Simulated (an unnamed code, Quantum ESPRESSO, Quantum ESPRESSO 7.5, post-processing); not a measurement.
# Co(0001), 4 layers: capacitance across a vacuum gap

How does the Fermi level of Co(0001), 4 layers move as charge is added against a counter-electrode?

Main program and level: Quantum ESPRESSO 7.5; plane-wave DFT, PBE, GBRV ultrasoft pseudopotentials (geometry by the unnamed code with PAW datasets; geometry under PBE).

**What experiment says.**

“Anisotropic work function of elemental crystals” (2019, arxiv:1902.07811) quotes from earlier work for Co (polycrystalline sample, no single face): work function, loosely compared (polycrystalline sample, no single face) 5 eV.

Most raw output is cut from this account.

### 1. The starting structure

The cell holds 4 atoms: 4 Co. Its edges and angles: a = 2.510 Å, b = 2.510 Å, c = 21.107 Å, α = 90.0°, β = 90.0°, γ = 60.0°. It derives from Co. Vacuum lies along c.

As a file:

```cif
data_structure
_symmetry_space_group_name_H-M 'P 1'
_symmetry_Int_Tables_number 1
_cell_length_a 2.5100
_cell_length_b 2.5100
_cell_length_c 21.1068
_cell_angle_alpha 90.000
_cell_angle_beta 90.000
_cell_angle_gamma 60.000
_cell_volume 115.16
loop_
_atom_site_label
_atom_site_type_symbol
_atom_site_fract_x
_atom_site_fract_y
_atom_site_fract_z
_atom_site_occupancy
Co1 Co 0.66667 0.66667 0.35534 1
Co2 Co 0.00000 0.00000 0.45178 1
Co3 Co 0.66667 0.66667 0.54822 1
Co4 Co 0.00000 0.00000 0.64466 1
```

### 2. Geometry from the unnamed code

The geometry comes first, from a plane-wave PAW code, so that the later runs on this slab share one structure.

Contents of input.yaml:

```yaml
crystal:
  lattice:
    - [2.51, 0.0, 0.0]
    - [1.255, 2.1737237635, 0.0]
    - [0.0, 0.0, 21.10683]
  atoms:
    - { symbol: Co, position: [0.6666666667, 0.6666666667, 0.3553352161], spin: 1.7 }
    - { symbol: Co, position: [0.0, 0.0, 0.4517784054], spin: 1.7 }
    - { symbol: Co, position: [0.6666666667, 0.6666666667, 0.5482215946], spin: 1.7 }
    - { symbol: Co, position: [0.0, 0.0, 0.6446647839], spin: 1.7 }
magnetization:
  spin_polarized: true
kpoints:
  mp_grid: { grid: [12, 12, 1] }
hamiltonian:
  xc: pbe
scf:
  occupations: { method: fermi_dirac, width: 0.1 }
  convergence: { dr2_threshold: 1.0e-08 }
efield:
  axis: 3
  dipole_correction: true
  ramp_position: 0.97
  ramp_width: 0.04
relax:
  f_tol: 0.01
  constraints: [{ sites: [0, 1] }]
output:
  write_potential: true
  write_density: true
  volumetric_format: npy
```

Command:

```
> dft run input.yaml --threads 4 --pin off --max-ram 8192MiB --backend cpu --events-out ev --progress --plain --runs-dir out
```

It took 24 s on 4 threads of Arm Neoverse V2, shared host; peak memory 0.55 GiB.

Step by step:

```
step  energy less that of the first step (eV)  largest force component (eV/Å)
   1                                   0.0000                          0.4887
   2                                  -0.0156                          0.3161
   3                                  -0.0236                          0.0611
   4                                  -0.0238                          0.0082
```

The atoms that moved most (Å):

```
atom     dx     dy      dz  length
 Co4  0.000  0.000  -0.080   0.080
 Co3  0.000  0.000   0.010   0.010
```

The relaxation lowers the energy by 6 meV an atom. Held were the atoms numbered 1 and 2; the forces quoted are those on the free ones.

This step gave:

| Quantity | Value |
| --- | --- |
| free energy | -20503.1825 eV |
| energy at zero smearing | -20503.1176 eV |
| smearing term TS | 0.1297 eV |
| Fermi energy | 4.079 eV |
| magnetization | 6.837 μB |
| absolute magnetization | 7.504 μB |
| site moments | 1.820, 1.758, 1.742, 1.793 μB |
| symmetry operations | 6 |
| work function of the upper face | 4.925 eV |
| work function of the lower face | 4.989 eV |
| dipole along the normal | 0.001913 e·Å |

### 3. Self-consistent run: charge -0.0164 e

ESM with bc3 puts vacuum below and a metal electrode at the cell's upper end, z = c/2, which holds the counter charge and sets the zero of potential. tot_charge counts missing electrons, so a negative value adds electrons. The energies and forces that the log prints for charged cells are not used here.

Level of this step: plane-wave DFT, PBE, GBRV ultrasoft pseudopotentials (Quantum ESPRESSO 7.5).

Contents of q0.in:

```
&control
  prefix = 'q0'
  outdir = './out'
  pseudo_dir = './pseudo'
  calculation = 'scf'
  tprnfor = .true.
/
&system
  ibrav = 0
  nat = 4
  ntyp = 1
  ecutwfc = 40
  ecutrho = 200
  occupations = 'smearing'
  smearing = 'mv'
  degauss = 0.02
  assume_isolated = 'esm'
  esm_bc = 'bc3'
  tot_charge = -0.0164
  nspin = 2
  starting_magnetization(1) = 0.28
/
&electrons
  conv_thr = 1e-08
  mixing_beta = 0.4
  electron_maxstep = 120
  mixing_mode = 'local-TF'
/
ATOMIC_SPECIES
  Co  58.9332  co_pbe_v1.2.uspp.F.UPF
CELL_PARAMETERS angstrom
  2.51000000000061 0.00000000000000 0.00000000000000
  1.25500000000031 2.17372376349947 0.00000000000000
  0.00000000000000 0.00000000000000 21.10683000000000
ATOMIC_POSITIONS crystal
  Co  0.666666666667 0.666666666667 -0.024321845182
  Co  0.000000000000 0.000000000000 0.072121344118
  Co  0.666666666667 0.666666666667 0.169030381606
  Co  -0.000000000000 0.000000000000 0.261211989273
K_POINTS automatic
  12 12 1 0 0 0
```

Command:

```
> OMP_NUM_THREADS=1 mpirun -n 4 pw.x -nk 4 -in q0.in > q0.out
```

This step gave:

```
Fermi energy                                                   : -3.193 eV
magnetization                                                  : 6.94 μB
absolute magnetization                                         : 7.71 μB
site moments                                                   : 1.86, 1.800, 1.779, 1.831 μB
vacuum line at the lower end of the cell, over the Fermi level : 5.021 eV
slope of the potential above                                   : -0.5390 eV/Å
vacuum line at the upper end of the cell, over the Fermi level : 3.195 eV
```

Electrostatic potential energy of an electron; zero at the Fermi level. Potential energy, planar mean against z:

```
z (Å)  potential energy, planar mean (eV)
-10.5                                5.02
-10.0                                5.02
 -9.5                                5.02
 -9.0                                5.02
 -8.5                                5.02
 -8.0                                5.02
 -7.5                                5.02
 -7.0                                5.02
 -6.5                                5.02
 -6.0                                5.02
 -5.5                                5.02
 -5.0                                5.01
 -4.5                                5.01
 -4.0                                5.01
 -3.5                                4.98
 -3.0                                4.91
 -2.5                                4.68
 -2.0                                3.87
 -1.5                                1.02
 -1.0                               -10.8
 -0.5                               -26.3
  0.0                               -9.44
  0.5                              -0.734
  1.0                               -9.19
  1.5                               -26.5
  2.0                               -10.9
  2.5                              -0.779
  3.0                               -7.60
  3.5                               -26.1
  4.0                               -13.2
  4.5                               -1.58
  5.0                               -9.77
  5.5                               -26.5
  6.0                               -10.6
  6.5                               0.959
  7.0                                3.75
  7.5                                4.42
  8.0                                4.44
  8.5                                4.26
  9.0                                4.02
  9.5                                3.76
 10.0                                3.49
```

The run needed 49 iterations to bring the estimated error under 1e-08 Ry. The cell keeps a moment of 6.9 μB.

Inside the slab this potential holds the local part of the pseudopotentials, which can be repulsive at the nuclei; only its value in the vacuum has a meaning of its own.

Gauss's law asks for a slope of 180.95 q/A = -0.544 eV/Å in the gap; the run gives -0.539.

### 4. Ground state: charge -0.0082 e

The charge is stepped; where the run before has converged, its density is the start.

q1.in, as its differences from the input of step 3:

```diff
@@ -1,3 +1,3 @@
 &control
-  prefix = 'q0'
+  prefix = 'q1'
   outdir = './out'
@@ -18,3 +18,3 @@
   esm_bc = 'bc3'
-  tot_charge = -0.0164
+  tot_charge = -0.0082
   nspin = 2
@@ -27,2 +27,3 @@
   mixing_mode = 'local-TF'
+  startingpot = 'file'
 /
```

Command:

```
> cp -r out/q0.save out/q1.save
> OMP_NUM_THREADS=1 mpirun -n 4 pw.x -nk 4 -in q1.in > q1.out
```

Read from the output:

- Fermi energy: -4.068 eV
- site moments: 1.860, 1.801, 1.780, 1.831 μB
- vacuum line at the lower end of the cell, over the Fermi level: 5.023 eV
- slope of the potential above: -0.2686 eV/Å
- vacuum line at the upper end of the cell, over the Fermi level: 4.069 eV

The electrode's potential over the Fermi level goes from 3.195 to 4.069 eV, the far face's from 5.021 to 5.023 eV.

### 5. Ground state

q2.in, as its differences from the input of step 4:

```diff
@@ -1,3 +1,3 @@
 &control
-  prefix = 'q1'
+  prefix = 'q2'
   outdir = './out'
@@ -18,3 +18,3 @@
   esm_bc = 'bc3'
-  tot_charge = -0.0082
+  tot_charge = 0.0
   nspin = 2
```

Command:

```
> cp -r out/q1.save out/q2.save
> OMP_NUM_THREADS=1 mpirun -n 4 pw.x -nk 4 -in q2.in > q2.out
```

This step gave:

- Fermi energy: -4.959 eV
- vacuum line at the lower end of the cell, over the Fermi level: 5.024 eV
- slope of the potential above: 0.002258 eV/Å
- vacuum line at the upper end of the cell, over the Fermi level: 4.960 eV

The run needed 22 iterations to bring the estimated error under 1e-08 Ry. The cell keeps a moment of 6.9 μB.

The electrode's potential over the Fermi level goes from 4.069 to 4.960 eV, the far face's from 5.023 to 5.024 eV.

### 6. Ground state: charge 0.0082 e

q3.in, as its differences from the input of step 5:

```diff
@@ -1,3 +1,3 @@
 &control
-  prefix = 'q2'
+  prefix = 'q3'
   outdir = './out'
@@ -18,3 +18,3 @@
   esm_bc = 'bc3'
-  tot_charge = 0.0
+  tot_charge = 0.0082
   nspin = 2
```

Command:

```
> cp -r out/q2.save out/q3.save
> OMP_NUM_THREADS=1 mpirun -n 4 pw.x -nk 4 -in q3.in > q3.out
```

Read from the output:

| Property | Result |
| --- | --- |
| Fermi energy | -5.865 eV |
| magnetization | 6.95 μB |
| site moments | 1.861, 1.801, 1.781, 1.832 μB |
| vacuum line at the lower end of the cell, over the Fermi level | 5.032 eV |
| slope of the potential above | 0.2735 eV/Å |
| vacuum line at the upper end of the cell, over the Fermi level | 5.865 eV |

The electrode's potential over the Fermi level goes from 4.960 to 5.865 eV, the far face's from 5.024 to 5.032 eV.

### 7. Self-consistent run: charge 0.0164 e

q4.in, as its differences from the input of step 6:

```diff
@@ -1,3 +1,3 @@
 &control
-  prefix = 'q3'
+  prefix = 'q4'
   outdir = './out'
@@ -18,3 +18,3 @@
   esm_bc = 'bc3'
-  tot_charge = 0.0082
+  tot_charge = 0.0164
   nspin = 2
```

Command:

```
> cp -r out/q3.save out/q4.save
> OMP_NUM_THREADS=1 mpirun -n 4 pw.x -nk 4 -in q4.in > q4.out
```

Read from the output:

* Fermi energy: -6.781 eV
* site moments: 1.861, 1.801, 1.782, 1.833 μB
* vacuum line at the lower end of the cell, over the Fermi level: 5.031 eV
* slope of the potential above: 0.5449 eV/Å
* vacuum line at the upper end of the cell, over the Fermi level: 6.781 eV

The electrode's potential over the Fermi level goes from 5.865 to 6.781 eV, the far face's from 5.032 to 5.031 eV.

### 8. Self-consistent run: charge 0.0327 e

q5.in, as its differences from the input of step 7:

```diff
@@ -1,3 +1,3 @@
 &control
-  prefix = 'q4'
+  prefix = 'q5'
   outdir = './out'
@@ -18,3 +18,3 @@
   esm_bc = 'bc3'
-  tot_charge = 0.0164
+  tot_charge = 0.0327
   nspin = 2
```

Command:

```
> cp -r out/q4.save out/q5.save
> OMP_NUM_THREADS=1 mpirun -n 4 pw.x -nk 4 -in q5.in > q5.out
```

This step gave:

| Quantity | Value |
| --- | --- |
| Fermi energy | -8.637 eV |
| magnetization | 6.96 μB |
| site moments | 1.861, 1.801, 1.783, 1.835 μB |
| vacuum line at the lower end of the cell, over the Fermi level | 5.035 eV |
| slope of the potential above | 1.085 eV/Å |
| vacuum line at the upper end of the cell, over the Fermi level | 8.637 eV |

The electrode's potential over the Fermi level goes from 6.781 to 8.637 eV, the far face's from 5.031 to 5.035 eV.

Gauss's law asks for a slope of 180.95 q/A = 1.085 eV/Å in the gap; the run gives 1.085.

Each curve counts from the Fermi level of its own run.

The potential energy (potential at -0.0164 e) oscillates, so the rows of the table below give means over windows of 2.11 Å about each position, cut where the curve ends. Its maxima inside the range that stand out by 2 % of the span (Å: eV): 0.5: -0.692, 2.6: -0.676, 4.6: -1.44, 7.7: 4.47. Its minima: -0.5: -26.4, 1.5: -26.7, 3.5: -26.4, 5.5: -26.6.

The runs together. The potential energy by z; means over each step:

```
z (Å)  potential at -0.0164 e (eV)  potential at -0.0082 e (eV)  potential at 0 e (eV)  potential at 0.0082 e (eV)  potential at 0.0164 e (eV)  potential at 0.0327 e (eV)
-9.50                         5.02                         5.02                   5.02                        5.03                        5.03                        5.04
-7.39                         5.02                         5.02                   5.02                        5.03                        5.03                        5.04
-5.28                         5.01                         5.02                   5.02                        5.03                        5.03                        5.03
-3.17                         4.84                         4.85                   4.85                        4.86                        4.86                        4.86
-1.06                        -9.45                        -9.44                  -9.44                       -9.44                       -9.44                       -9.44
 1.05                        -11.6                        -11.6                  -11.6                       -11.6                       -11.6                       -11.6
 3.16                        -11.5                        -11.5                  -11.5                       -11.5                       -11.5                       -11.5
 5.27                        -11.6                        -11.6                  -11.6                       -11.6                       -11.6                       -11.6
 7.38                         3.59                         3.70                   3.81                        3.92                        4.04                        4.30
 9.49                         3.79                         4.36                   4.95                        5.56                        6.17                        7.43
```

### 9. Potential against charge, and the capacitance

This step gave:

```
mean capacitance (straight-line fit) : 2.648 μF/cm²
effective gap ε₀/C                   : 3.344 Å
```

Table of electrode's potential less the Fermi level by charge of the slab:

```
charge of the slab (1e13 e/cm²)  electrode's potential less the Fermi level (eV)
                          -3.01                                             3.20
                          -1.50                                             4.07
                           0.00                                             4.96
                           1.50                                             5.86
                           3.01                                             6.78
                           5.99                                             8.64
```

The differential capacitance by charge of the slab:

```
charge of the slab (1e13 e/cm²)  differential capacitance (μF/cm²)
                          -2.25                               2.75
                          -0.75                               2.70
                           0.75                               2.66
                           2.25                               2.63
                           4.50                               2.58
```

### 10. Ground state: constant Fermi level -6.0 eV

GC-SCF turns the question round: the Fermi level is set (gcscf_mu, against the electrode) and the charge is found.

mu0.in, as its differences from the input of step 8:

```diff
@@ -1,3 +1,3 @@
 &control
-  prefix = 'q5'
+  prefix = 'mu0'
   outdir = './out'
@@ -18,12 +18,16 @@
   esm_bc = 'bc3'
-  tot_charge = 0.0327
+  lgcscf = .true.
+  gcscf_mu = -6.0
   nspin = 2
   starting_magnetization(1) = 0.28
+  gcscf_conv_thr = 0.001
 /
 &electrons
-  conv_thr = 1e-08
-  mixing_beta = 0.4
-  electron_maxstep = 120
-  mixing_mode = 'local-TF'
-  startingpot = 'file'
+  conv_thr = 1e-09
+  mixing_beta = 0.2
+  electron_maxstep = 160
+  mixing_mode = 'TF'
+  diagonalization = 'rmm-davidson'
+  diago_rmm_conv = .false.
+  diago_full_acc = .true.
 /
```

Command:

```
> OMP_NUM_THREADS=1 mpirun -n 4 pw.x -nk 4 -in mu0.in > mu0.out
```

The run ended with an error.

### 11. SCF with pw.x: constant Fermi level -4.0 eV

mu1.in, as its differences from the input of step 10:

```diff
@@ -1,3 +1,3 @@
 &control
-  prefix = 'mu0'
+  prefix = 'mu1'
   outdir = './out'
@@ -19,3 +19,3 @@
   lgcscf = .true.
-  gcscf_mu = -6.0
+  gcscf_mu = -4.0
   nspin = 2
```

Command:

```
> OMP_NUM_THREADS=1 mpirun -n 4 pw.x -nk 4 -in mu1.in > mu1.out
```

The run ended with an error.

(Continued in part 2 of 2.)

[Logs are printed without paths, hosts, clocks, repeated set-up lines and the standing remarks that a program may print on its own settings, such as how far it seeks lower states.]

[Hosts, paths, dates, database ids (printed as entryN), source tags and the programs' standing remarks are cut or masked in the printed files.]

[Maps of the electrostatic potential energy from the unnamed code leave out the sawtooth potential of an applied field or a dipole correction, so their vacuum need not be flat; planar profiles and work functions include it.]
